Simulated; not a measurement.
## ZrO₂ — electric field gradients

The cell is a structure deposited in the COD, atoms as given.

```
Zr O
1.0
     5.26000    0.00000    0.00000
     0.00000    5.06800    0.00000
     0.00000    0.00000    5.07700
Zr O
4 8
Direct
  0.97000 0.73300 0.75000
  0.03000 0.26700 0.25000
  0.47000 0.26700 0.75000
  0.53000 0.73300 0.25000
  0.63900 0.93200 0.89400
  0.36100 0.06800 0.39400
  0.13900 0.06800 0.89400
  0.86100 0.93200 0.39400
  0.77100 0.46300 0.00000
  0.22900 0.53700 0.50000
  0.27100 0.53700 0.00000
  0.72900 0.46300 0.50000
```

Atom numbers follow the list; atoms alike are taken as one site, whose name carries the number of the first.

Method: Kohn–Sham DFT, PBE, plane waves and PAW, scalar-relativistic, 420 eV cutoff, Γ-centred 4×5×5 k-points, Fermi–Dirac smearing 0.02 eV.

Conventions: |V_zz| ≥ |V_yy| ≥ |V_xx|, η = (V_xx − V_yy)/V_zz, C_Q = eQV_zz/h. Directions are in the Cartesian axes of the cell vectors above, for the atom listed; none is given where the gradient is under 0.02 or η is above 0.95.

**Question.** What field gradients does the calculation give at each kind of site?

**Answer.** 

```tsv
site	first atom	first shell	V_zz (10²¹ V/m²)	η	direction of V_zz (x, y, z)
Zr	1	7 O at 2.05–2.26 Å	-4.35	0.88	-0.37 0.85 0.37
O5	5	3 Zr at 2.05–2.15 Å; also 1 Zr at 3.22 Å	-2.35	0.61	0.72 0.65 0.24
O9	9	4 Zr at 2.11–2.26 Å	2.00	0.13	0.66 0.72 0.22
```

At this cell the PBE pressure is 6 GPa, so with PBE the cell would grow if it were relaxed. Without spin–orbit coupling (the program notes it for Zr) the gradients can shift by some per cent, and by up to a factor of two, as the program warns.

Hardware: 1 thread of Arm Neoverse V1 (aarch64; 8 cores open to the job, memory cap 2.5 GiB, no GPU), a shared host with a load of 0.6 a core. Wall time 33 s, CPU time 33 s, peak memory 0.45 GiB.
